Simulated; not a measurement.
Runs of the program on Y2C. The structure is trigonal, space group R-3m (No. 166). Conventional cell: a = 3.625 Å, b = 3.625 Å, c = 17.964 Å, α = 90.00°, β = 90.00°, γ = 120.00°. Around Y (site symmetry 3m) lie 3 C at 2.49 Å. C (site symmetry -3m) is surrounded by 6 Y at 2.49 Å.

| share of exact exchange | mesh quality | gap on the mesh (eV) | pressure (GPa) | largest force (eV/Å) |
| --- | --- | --- | --- | --- |
| 0.1 | coarse | - | 0.7 | (b) |
| 0.5 | not flagged | (a) | 0.3 | 0.43 |
| 0 | coarse | none | 0.2 | 0.36 |
| 0.15 | not flagged | 0.42 | 0.8 | 0.25 |
| 0.35 | not flagged | 1.35 | 0.5 | 0.35 |

Alike in all rows: task single point; level r2SCAN0 form with a typed share of exact exchange; potentials or basis built-in PAW; no spin polarisation; cell as given; k mesh 5 × 5 × 5; cutoff (eV) 500; smearing fermi-dirac 0.05 eV.

Q: Estimate the missing entries.

A: (a) 2.05; (b) 0.26.

Caveats: some runs use coarse meshes; the PAW data sets come from PBE, with cores solved anew for the run's functional, which leaves a small shift of forces and pressure; the thresholds are loose for stress (some runs); odd divisions of the mesh miss points on the zone boundary, where band edges often lie, so the gap on the mesh can be too wide (some runs).

A k mesh can miss the band edges, and the runs leave out spin-orbit coupling on Y.

A gap of «none» marks a metal or a gap under the smearing width.

Timing: 5 timed runs behind this (inputs of 3 atoms) took 2.9 to 77 s of wall time each (median 75 s), on 2 threads of Arm Neoverse V1. Launch command: `dft run input.yaml --threads 2 --pin off --max-ram 5632MiB --backend cpu --events-out ev --progress --plain --runs-dir out`. The hosts were shared, and the program was a development build.
